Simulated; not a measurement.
**Ga interstitial in Ga2Se3**

All numbers below come from an electronic-structure code, DFT PBEsol, scalar-relativistic, plane waves, PAW. (420 eV cutoff, 2×2×2 k-mesh, Gaussian smearing of 0.01 eV, collinear spin)

Host crystal, relaxed:

```yaml
crystal:
  lattice:
    - [-1.91349, 5.75987, 2.76977]
    - [1.91349, -5.75987, 2.76977]
    - [1.91349, 5.75987, -2.76977]
  atoms:
    - { symbol: Ga, position: [0.66995, 0.00977, 0.66017] }
    - { symbol: Ga, position: [0.34960, 0.00977, 0.33983] }
    - { symbol: Se, position: [0.38603, 0.22993, 0.15610] }
    - { symbol: Se, position: [0.07383, 0.22993, 0.84390] }
    - { symbol: Se, position: [0.77060, 0.27060, 0.50000] }
```

Supercell of 45 atoms, rows in host cell vectors: 0 3 3; -1 0 -1; -1 -3 -1. Atoms relax at the host's cell, keeping the symmetry that the supercell leaves at the site. The cell is small, so energies carry finite-size errors of tenths of an eV. The host's Kohn–Sham gap is 0.51 eV. Atoms are taken from and returned to the elements' standard states.

The starting moments were lost, and the run ended without a moment.

Defect: Ga interstitial set at (0.643, 0.786, 0.857) of the host cell. In charge 0 some atom moved by up to 0.5 Å, so the relaxed defect can differ in kind from the start. Before relaxation its nearest neighbours are 2 Ga at 2.46 Å, 1 Se at 2.46 Å, 2 Se at 2.52 Å, 1 Ga at 2.59 Å.

```tsv
charge	E_f at the valence band top (eV)	moment (μB)	largest move (Å)	atoms near the site
0	1.58	0.00	0.55	2 Se at 2.53 Å, 1 Se at 2.61 Å, 2 Ga at 2.73 Å, 1 Ga at 3.01 Å
```

Cost: 4 of the runs behind this (inputs of 3 to 46 atoms) took 4.8 s to 21 min of wall time each, on 1 to 4 threads of Arm Neoverse V2 (where recorded). For example: PBEsol single point (45 atoms), 48 s on 4 threads; PBEsol relaxation (46 atoms), 21 min on 4 threads. This isn't a like-for-like benchmark. Some machines were shared, so the times are rough. The program was a development build.
